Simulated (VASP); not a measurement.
Runs of VASP 6.6.1 on AgO. It takes space group C2/c (No. 15, monoclinic). Conventional cell: a = 4.751 Å, b = 4.357 Å, c = 5.576 Å, α = 90.00°, β = 90.65°, γ = 90.00°. Ag (site symmetry -1) has 4 O at 2.13 Å as nearest neighbours. O (site symmetry 2) has 4 Ag at 2.13 Å as nearest neighbours. The cell comes from a database or a generator and needn't be the stable form of this composition.

```csv
task,level,potentials or basis,cell,k mesh,cutoff (eV),gap on the mesh (eV),pressure (GPa),relaxed volume (Å³/atom)
relaxation of cell and atoms,PBEsol,"VASP PAW PBE potentials, release 64 (Ag, O_s)",relaxed,14 × 14 × 8,480,none,0.0,14.27
relaxation of cell and atoms,RPBE,"VASP PAW PBE potentials, release 64 (Ag, O)",relaxed,14 × 14 × 8,600,none,0.0,15.71
relaxation of cell and atoms,LDA,"VASP PAW LDA potentials, release 64 (Ag, O)",relaxed,14 × 14 × 8,600,none,0.0,(a)
relaxation of cell and atoms,PBE,"VASP PAW PBE potentials, release 64 (Ag, O)",relaxed,14 × 14 × 8,600,none,0.0,(b)
single point,PBEsol,"VASP PAW PBE potentials, release 64 (Ag, O)",as given,14 × 14 × 8,520,none,-2.4,-
relaxation of cell and atoms,PBEsol,"VASP PAW PBE potentials, release 64 (Ag, O)",relaxed,14 × 14 × 8,580,none,0.0,14.25
relaxation of cell and atoms,PBE+D3(BJ),"VASP PAW PBE potentials, release 64 (Ag, O)",relaxed,14 × 14 × 8,600,none,0.0,14.63
relaxation of cell and atoms,PBEsol,"VASP PAW PBE potentials, release 64 (Ag, O)",relaxed,6 × 6 × 4,600,none,0.0,14.22
```

Alike in all rows: no spin polarisation; smearing gaussian 0.1 eV.

Fill in the values left out.

(a) 13.74; (b) 15.06.

Caveats: the PAW data sets were made with another functional, which shifts forces and pressure a little (some runs); pairwise dispersion overbinds metals, which lowers pressure and volume (some runs).

A k mesh can miss the band edges, and the runs leave out spin-orbit coupling on Ag.

A gap of «none» marks a metal or a gap under the smearing width.

Wall time of the runs with 4 atoms in the input: PBEsol single point, 4.4 min; PBEsol cell relaxation (3 runs), 9.7 to 64 min each; PBE cell relaxation, 57 min; RPBE cell relaxation, 63 min; LDA cell relaxation, 72 min; PBE+D3(BJ) cell relaxation, 87 min. They ran on one MPI rank of Intel Xeon 6975P-C (Granite Rapids). Launch command: `mpirun -np 1 vasp_std > vasp.out`. Each time covers all that its run computed. The hosts were shared with other jobs, which can slow a run.
